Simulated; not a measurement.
BI3: do the settings matter for the field gradients?

Cell: an entry of the Crystallography Open Database (COD).

Space group P6_3/m (No. 176); a = 6.9909, c = 7.3642 Å, γ = 120.00°.

| site | Wyckoff | site symmetry | x | y | z |
| --- | --- | --- | --- | --- | --- |
| B | 2c | -6.. | 0.3333 | 0.6667 | 0.2500 |
| I | 6h | m.. | 0.0393 | 0.3570 | 0.2500 |

One atom of each set is listed.

Reference run. Level of theory: DFT, PBE, plane waves and PAW, scalar-relativistic, 420 eV cutoff, Γ-centred 5×5×4 k-points, Fermi–Dirac smearing 0.02 eV.

Task: The input is changed as follows: `scf.convergence.dr2_threshold`: not typed → 0.0001; `basis.xc_grid`: not typed → 1; `hamiltonian.xc`: pbe → rpbe. What happens to V_zz (10²¹ V/m²) and η?

Result: 

| site | V_zz reference | η reference | V_zz changed | η changed |
| --- | --- | --- | --- | --- |
| B | 2.00 | 0.00 | 1.98 | 0.00 |
| I | 69.3 | 0.51 | 70.4 | 0.50 |

The largest change of V_zz is on I, from 69.3 to 70.4. In per cent, |V_zz| changes by -1 on B, +2 on I (all sites that start above 0.5). SCF iterations: 7 and 6. New warnings: force scf threshold loose, stress scf threshold loose. In the changed run the SCF threshold is loose, yet the gradients stay close to the reference.

On the reference run: Without spin–orbit coupling the gradients at and beside I can be off by some per cent, at some sites by more.

Of two timed runs behind this (inputs of 8 atoms), the shorter took 6.3 s of wall time and the longer 7.5 s, on 4 threads of Intel Xeon Platinum 8375C (Ice Lake). Launch command: `dft run input.yaml --threads 4 --pin off --max-ram 10240MiB --backend cpu --events-out ev --progress --plain --runs-dir out`. The hosts were shared with other jobs. The program was a development build.
